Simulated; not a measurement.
A run of the program:

File input.yaml:

```yaml
crystal:
  lattice:
    - [2.933391, 0.0, 0.0]
    - [0.0, 4.669568, 0.0]
    - [0.0, 0.0, 5.148822]
  atoms:
    - { symbol: Fe, position: [0.0, 0.0, 0.158813], spin: 3.0 }
    - { symbol: Mg, position: [0.0, 0.5, 0.857841] }
    - { symbol: Mg, position: [0.5, 0.5, 0.320174] }
    - { symbol: Mg, position: [0.5, 0.0, 0.663173] }
hamiltonian:
  xc: pbe
  pseudopotentials: { kind: paw }
  hubbard: { sites: [{ species: Fe, l: d, u_eff: 5.0 }] }
magnetization:
  spin_polarized: true
kpoints:
  mp_grid: { grid: [7, 5, 4] }
scf:
  occupations: { method: fermi_dirac, width: 0.05 }
output:
  forces: true
  stress: true
  eigenvalues: true
  write_density: true
  write_potential: true
  elf: true
  volumetric_format: npy
relax:
  f_tol: 0.01
  max_steps: 40
  cell: { stress_tol: 0.05 }
```

Potentials or basis: built-in PAW.

Command:

```bash
$ dft run input.yaml --threads 2 --pin off --max-ram 5632MiB --backend cpu --events-out ev --progress --plain --runs-dir out
```

Hardware: 2 threads of Arm Neoverse V1 (shared host).

**Question.** How long does it take, and how much memory?

**Answer.** Run time: 6.6 min on 2 threads of Arm Neoverse V1 (shared host), peak memory 1.1 GiB. Counts: scf iterations 190, plane waves 1585, k points 54, bands 30, ion steps 16.
